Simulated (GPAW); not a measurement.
# BaTi2Bi2O (P4/mmm) in GPAW: equation of state with LDA

Aim: the equation of state of BaTi2Bi2O with LDA.

All numbers are computed with GPAW 26.7.0; they aren't measurements. Logs are shortened: lines on timing, memory, paths and dates and some standing lists are left out, and cuts for length are marked. The log counts tension as positive stress, the text compression.

## Step 1: The structure

Symmetry: P4/mmm, No. 123, tetragonal system. The conventional cell has a = 4.115 Å, b = 4.115 Å, c = 8.707 Å, α = 90.00°, β = 90.00°, γ = 90.00°. Bi (site symmetry 4mm) is surrounded by 4 Ti at 2.98 Å. Ba (site symmetry 4/mmm) is surrounded by 8 Bi at 3.65 Å and 4 Ba at 4.12 Å. Ti (site symmetry mmm) is surrounded by 2 O at 2.06 Å. O (site symmetry 4/mmm) is surrounded by 4 Ti at 2.06 Å.

The cell comes from a database or a generator and needn't be the stable form of this composition.

## Step 2: Equation of state, LDA

run.py

```python
from ase import Atoms
from ase.eos import EquationOfState
from ase.io import Trajectory
from ase.units import GPa
from gpaw import GPAW, PW

atoms = Atoms(['Bi', 'Bi', 'Ba', 'Ti', 'Ti', 'O'],
              cell=[[4.115314, 0.0, 0.0],
                    [0.0, 4.115314, 0.0],
                    [0.0, 0.0, 8.707278]],
              scaled_positions=[[0.0, 0.0, 0.752436],
                                [0.0, 0.0, 0.247564],
                                [0.5, 0.5, 0.5],
                                [0.5, 0.0, 0.0],
                                [0.0, 0.5, 0.0],
                                [0.5, 0.5, 0.0]],
              pbc=True)

traj = Trajectory('eos.traj', 'w')
volumes, energies = [], []
for x in [0.94, 0.96, 0.98, 1.0, 1.02, 1.04, 1.06]:
    a = atoms.copy()
    a.set_cell(atoms.cell * x**(1 / 3), scale_atoms=True)
    calc = GPAW(mode=PW(800),
                xc='LDA',
                kpts={'size': (4, 4, 2), 'gamma': True},
                occupations={'name': 'fermi-dirac', 'width': 0.05},
                nbands=57,
                convergence={'density': 1e-05, 'energy': 1e-05},
                maxiter=150,
                txt=f'eos-{x:.2f}.txt')
    a.calc = calc
    energies.append(a.get_potential_energy(force_consistent=True))
    volumes.append(a.get_volume())
    p = -a.get_stress()[:3].mean() / GPa
    calc.write(f'eos-{x:.2f}.gpw')
    traj.write(a)
    print(f'{x:.2f} {volumes[-1]:10.4f} A^3 {energies[-1]:14.6f} eV {p:9.3f} GPa', flush=True)

v0, e0, B = EquationOfState(volumes, energies, eos='birchmurnaghan').fit()
print(f'V0 = {v0:.4f} A^3, E0 = {e0:.6f} eV, B0 = {B / GPa:.2f} GPa')
```

Potentials or basis: the program's PAW data sets (release 1.2.1) made for this functional, pw.

Command:

```
$ OMP_NUM_THREADS=1 python run.py
```

Output:

```text
__  _  _
 | _ |_)|_||  |
 |__||  | ||/\| - 26.7.0

Input parameters:
  mode=PW(ecut=800.0),
  convergence={'density': 1e-05, 'energy': 1e-05},
  kpts=MonkhorstPack(size=(4, 4, 2), gamma=True),
  maxiter=150,
  nbands=57,
  occupations=Occupations(name='fermi-dirac', width=0.05),
  xc=XC(name='LDA')

Diagonalizing LCAO Hamiltonian
Converting LCAO to pw mode
   .---------.
  /|         |
 * |         |
 | |         |
 | |         |
 Bi|         |
 | |         |
 | |   Ba    |
 | |         |
 | |         |
 Bi|         |
 | .---------.
 |Ti   O    /
 *----Ti---*

Atoms  # Å, Bohr magnetons
|   | symbol |        x |        y |        z |    initial magnetic moments |
|---|--------|----------|----------|----------|-----------------------------|
| 0 |     Bi | 0.000000 | 0.000000 | 6.463123 | ( 0.0000,  0.0000,  0.0000) |
| 1 |     Bi | 0.000000 | 0.000000 | 2.126475 | ( 0.0000,  0.0000,  0.0000) |
| 2 |     Ba | 2.029847 | 2.029847 | 4.294799 | ( 0.0000,  0.0000,  0.0000) |
| 3 |     Ti | 2.029847 | 0.000000 | 0.000000 | ( 0.0000,  0.0000,  0.0000) |
| 4 |     Ti | 0.000000 | 2.029847 | 0.000000 | ( 0.0000,  0.0000,  0.0000) |
| 5 |      O | 2.029847 | 2.029847 | 0.000000 | ( 0.0000,  0.0000,  0.0000) |

Unit cell  # Å
| periodic |        x |        y |        z |  lengths |    angles |
|----------|----------|----------|----------|----------|-----------|
|      yes | 4.059695 | 0.000000 | 0.000000 | 4.059695 | 90.000000 |
|      yes | 0.000000 | 4.059695 | 0.000000 | 4.059695 | 90.000000 |
|      yes | 0.000000 | 0.000000 | 8.589598 | 8.589598 | 90.000000 |

Number of symmetries: 16
Symmetry operations  # r_c * U_cc + t_c -> r_c
|    | kind |            matrix            |
|----|------|------------------------------|
|  0 |  E   |  1, 0, 0,  0, 1, 0,  0, 0, 1 |
|  1 |  σ   |  1, 0, 0,  0, 1, 0,  0, 0,-1 |
|  2 |  σ   |  1, 0, 0,  0,-1, 0,  0, 0, 1 |
|  3 |  C2  |  1, 0, 0,  0,-1, 0,  0, 0,-1 |
|  4 |  σ   |  0, 1, 0,  1, 0, 0,  0, 0, 1 |
|  5 |  C2  |  0, 1, 0,  1, 0, 0,  0, 0,-1 |
|  6 |  C4  |  0, 1, 0, -1, 0, 0,  0, 0, 1 |
|  7 |  S4  |  0, 1, 0, -1, 0, 0,  0, 0,-1 |
|  8 |  C4  |  0,-1, 0,  1, 0, 0,  0, 0, 1 |
|  9 |  S4  |  0,-1, 0,  1, 0, 0,  0, 0,-1 |
| 10 |  σ   |  0,-1, 0, -1, 0, 0,  0, 0, 1 |
| 11 |  C2  |  0,-1, 0, -1, 0, 0,  0, 0,-1 |
| 12 |  σ   | -1, 0, 0,  0, 1, 0,  0, 0, 1 |
| 13 |  C2  | -1, 0, 0,  0, 1, 0,  0, 0,-1 |
| 14 |  C2  | -1, 0, 0,  0,-1, 0,  0, 0, 1 |
| 15 |  i   | -1, 0, 0,  0,-1, 0,  0, 0,-1 |

BZ-sampling:
  Number of BZ points: 32
  Number of IBZ points: 12

  Monkhorst-Pack size: [4, 4, 2]
  Monkhorst-Pack shift: [0.125, 0.125, 0.25]

K-points  # in reciprocal-cell coordinates
|     |                                coordinates |     weight |
|-----|--------------------------------------------|------------|
|   0 | (  0.00000000,   0.00000000,   0.00000000) | 0.03125000 |
|   1 | (  0.00000000,   0.00000000,   0.50000000) | 0.03125000 |
|   2 | (  0.25000000,   0.00000000,   0.00000000) | 0.12500000 |
|   3 | (  0.25000000,   0.00000000,   0.50000000) | 0.12500000 |
|   4 | (  0.25000000,   0.25000000,   0.00000000) | 0.12500000 |
|   5 | (  0.25000000,   0.25000000,   0.50000000) | 0.12500000 |
|   6 | (  0.50000000,   0.00000000,   0.00000000) | 0.06250000 |
|   7 | (  0.50000000,   0.00000000,   0.50000000) | 0.06250000 |
|   8 | (  0.50000000,   0.25000000,   0.00000000) | 0.12500000 |
|   9 | (  0.50000000,   0.25000000,   0.50000000) | 0.12500000 |
| ... |                                            |            |
|  11 | (  0.50000000,   0.50000000,   0.50000000) | 0.03125000 |

Plane wave coefficients: 7315
Cutoff: 800.0 eV

Spin-components: 1 (collinear spins)
Bands:           57
Projectors:      35
Spin-degeneracy: 2
Datatype:        complex128

Parallelization:
  kpt:    1
  domain: 1
  band:   1

Density:
  Valence electrons: 70.0
  Components: 1
  Grid points: [27 27 60]
  Charge: 0.0  # |e|

Potential:
  Grid points: [27 27 60]

species:
  Bi:
    name:    Bismuth
    Z:       83.0
    valence: 15
    core:    68
    charge:  0.0  # [|e|]
    compensation charges:
      type: gauss
      rc: 0.38  # [Å]
      lmax: 2
    cutoffs:
      filter: 2.23  # [Å]
      core: 2.33  # [Å]
    projectors
    | kind |    occ | energy [eV] | rcut [Å] |
    |------|--------|-------------|----------|
    |   6s |  2.000 |     -14.665 |    1.286 |
    |   6p |  3.000 |      -4.777 |    1.275 |
    |   5d | 10.000 |     -27.225 |    1.349 |
    |    s |        |      12.546 |    1.286 |
    |    p |        |      22.434 |    1.275 |
    |    d |        |      -0.013 |    1.349 |

    Using partial waves for Bi as LCAO basis

  Ba:
    name:    Barium
    Z:       56.0
    valence: 10
    core:    46
    charge:  0.0  # [|e|]
    compensation charges:
      type: gauss
      rc: 0.37  # [Å]
      lmax: 2
    cutoffs:
      filter: 2.06  # [Å]
      core: 2.33  # [Å]
    projectors
    | kind |    occ | energy [eV] | rcut [Å] |
    |------|--------|-------------|----------|
    |   5s |  2.000 |     -33.774 |    1.164 |
    |   6s |  2.000 |      -3.346 |    1.164 |
    |   5p |  6.000 |     -18.813 |    1.164 |
    |    p |        |       0.000 |    1.164 |
    |    d |        |       0.000 |    1.164 |
    |    d |        |      27.211 |    1.164 |

    Using partial waves for Ba as LCAO basis

  Ti:
    name:    Titanium
    Z:       22.0
    valence: 12
    core:    10
    charge:  0.0  # [|e|]
    compensation charges:
      type: gauss
      rc: 0.38  # [Å]
      lmax: 2
    cutoffs:
      filter: 2.23  # [Å]
      core: 1.02  # [Å]
    projectors
    | kind |    occ | energy [eV] | rcut [Å] |
    |------|--------|-------------|----------|
    |   3s |  2.000 |     -62.257 |    1.270 |
    |   4s |  2.000 |      -4.593 |    1.270 |
    |   3p |  6.000 |     -38.791 |    1.058 |
    |   4p |  0.000 |      -1.536 |    1.058 |
    |   3d |  2.000 |      -4.463 |    1.058 |
    |    d |        |      22.748 |    1.058 |

    Using partial waves for Ti as LCAO basis

  O:
    name:    Oxygen
    Z:       8.0
    valence: 6
    core:    2
    charge:  0.0  # [|e|]
    compensation charges:
      type: gauss
      rc: 0.21  # [Å]
      lmax: 2
    cutoffs:
      filter: 1.17  # [Å]
      core: 0.83  # [Å]
    projectors
    | kind |    occ | energy [eV] | rcut [Å] |
    |------|--------|-------------|----------|
    |   2s |  2.000 |     -23.752 |    0.688 |
    |   2p |  4.000 |      -9.195 |    0.598 |
    |    s |        |       3.459 |    0.688 |
    |    p |        |      18.016 |    0.598 |
    |    d |        |       0.000 |    0.619 |

    Using partial waves for O as LCAO basis

Reference energy: -1438560.275089  # eV

eigensolver:
  PPCG
  Converge bands: occupied
  niter=2

density mixing:
  MSR1-Mixer
  Pratt-step length: 0.05
  Maximum mixing coefficient: 0.75
  Old densities: 10
  SVD Regularization: 0.005
  Good broyden scale: 1.0
  Trust region scale: 1.0
  Backstep threshold: 4.0
  History deletion threshold: 6.0
  Fourier metric: weight=20.0, sigma=0.015

occupation numbers:
  Fermi-Dirac:
    width: 0.0500  # eV

poisson solver:
  ecut: 6400.0  # eV

xc functional:
  name: None

convergence criteria:
- Maximum integral of absolute [dens]ity change: 1e-05 electrons / valence electron
- Maximum [total energy] change in last 3 cyles: 1e-05 eV / valence electron
- Maximum integral of absolute [eigenst]ate change: 4e-08 eV^2 / valence electron
maximum number of iterations: 150

SCF iterations
|iter     | |      energy | eigst |  dens |
|---------|-|-------------|-------|-------|
|iter:   1| |  -43.454962 | +0.36 |       |
|iter:   2| |  -43.106344 | -1.39 | -1.28 |
|iter:   3| |  -43.517643 | -1.12 | -1.34 |
|iter:   4| |  -42.005917 | -1.90 | -1.25 |
|iter:   5| |  -41.963155 | -2.48 | -1.75 |
|iter:   6| |  -41.964034 | -3.05 | -1.99 |
|iter:   7| |  -41.966610 | -3.67 | -2.38 |
|iter:   8| |  -41.965461 | -4.34 | -2.73 |
|iter:   9| |  -41.965598 | -4.95 | -3.33 |
|iter:  10| |  -41.965606c| -5.69 | -3.98 |
|iter:  11| |  -41.965610c| -6.71 | -4.48 |
|iter:  12| |  -41.965609c| -7.24 | -4.93 |
|iter:  13| |  -41.965609c| -8.22c| -5.45c|

Converged in 13 steps
Energy contributions relative to reference atoms: (reference = -1438560.275089)

Energy contributions:
  Kinetic:          52.407475
  Coulomb:         -47.559972
  Zero:             -2.644252
  External:          0.000000
  Xc:              -44.148233
  Entropy:          -0.041253
  Spinorbit:         0.000000
  ----------------------------
  Free energy:     -41.986236
  Extrapolated:    -41.965609

dipole moment: (-44.617504, -44.617504, -78.822729)  # |e|*Ang

Fermi level: 8.221
Eigenvalues  # (at kpt = [0.000, 0.000, 0.000])
| band index |      eig [eV] | occ [0-2] |
|------------|---------------|-----------|
|          0 |       -48.690 |     2.000 |
|        ... |               |           |
|         27 |         3.271 |     2.000 |
|         28 |         3.322 |     2.000 |
|         29 |         6.254 |     2.000 |
|         30 |         6.254 |     2.000 |
|         31 |         6.588 |     2.000 |
|         32 |         6.835 |     2.000 |
|         33 |         7.731 |     2.000 |
|         34 |         8.084 |     1.879 |
|         35 |         8.459 |     0.017 |
|         36 |         8.459 |     0.017 |
|         37 |         8.954 |     0.000 |
|         38 |         9.258 |     0.000 |
|         39 |         9.258 |     0.000 |
|         40 |         9.666 |     0.000 |
|         41 |         9.965 |     0.000 |
|         42 |         9.965 |     0.000 |
|        ... |               |           |
|         56 |        17.733 |     0.000 |

No gap
No difference between direct/indirect transitions

Stress tensor  # eV/Ang^3
|        x |        y |        z |
|----------|----------|----------|
| 0.022685 | 0.000000 | 0.000000 |
| 0.000000 | 0.022685 | 0.000000 |
| 0.000000 | 0.000000 | 0.013804 |

# Writing to eos-0.96.gpw (mode='')
```

Run time: 12 min. Hardware: 1 thread of Arm Neoverse V2, shared host; peak memory 0.78 GiB.

Results:

- Equilibrium volume: 22.73 Å³/atom (rough: see the caveat)
- Bulk modulus at fixed shape and positions: 89 GPa (rough)

Energy against volume, from the lowest point:
```csv
volume (Å³/atom),energy (meV/atom)
23.103,0.00
23.594,6.83
24.086,18.46
24.577,34.35
25.069,53.97
25.561,77.00
26.052,102.96
```

Caveat: the k mesh is coarse (spacing up to 0.38 Å⁻¹), so the values aren't converged; the minimum lies near or beyond the end of the volumes run; the cell was scaled at fixed shape and fractional positions, which overstates the stiffness of a crystal with free parameters, most of all of layers and chains; spin-orbit coupling is left out, which moves the levels of the heavy elements.
